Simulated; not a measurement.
## Bi2SO2: computed properties

Method: DFT PBE, scalar-relativistic, plane waves, PAW.

Settings: cutoff 420 eV, Γ-centred mesh 8×4×8 on the computed 10-atom cell, Gaussian smearing of 0.02 eV; no spin polarisation.

The structure is relaxed at this level of theory with its symmetry kept. Whether it is the stable form of this composition wasn't checked.

```
Bi S O
1.0
     3.98181    0.00000    0.00000
     0.00000   12.08200    0.00000
     0.00000    0.00000    3.88598
Bi S O
4 2 4
Direct
  0.36897 0.85552 0.50000
  0.63103 0.14448 0.50000
  0.86897 0.64448 0.00000
  0.13103 0.35552 0.00000
  0.00000 0.00000 0.00000
  0.50000 0.50000 0.50000
  0.40466 0.74772 0.00000
  0.59534 0.25228 0.00000
  0.90466 0.75228 0.50000
  0.09534 0.24772 0.50000
```

| Item | Value |
| --- | --- |
| Space group | Pnnm (No. 58) |
| Volume per atom | 18.69 Å³ |
| Formation energy from the elements' standard states (uncorrected) | -0.941 eV/atom |
| Kohn–Sham band gap | 0.89 eV |
| Löwdin character of the top 1 eV of the valence band | S 3p 67 %, O 2p 20 % |
| Löwdin character of the lowest 1 eV of the conduction band | Bi 6p 67 %, O 2s 9 %, O 2p 8 % |
| Bader charges (e) | Bi (4 in the cell) 1.70, S (2 in the cell) -1.07, O (4 in the cell) -1.17 |

Spin-orbit coupling is left out, which matters for the bands of heavy elements.

Cost: 1 run of about 5.2 core-minutes, on Arm Neoverse V2 (shared hosts).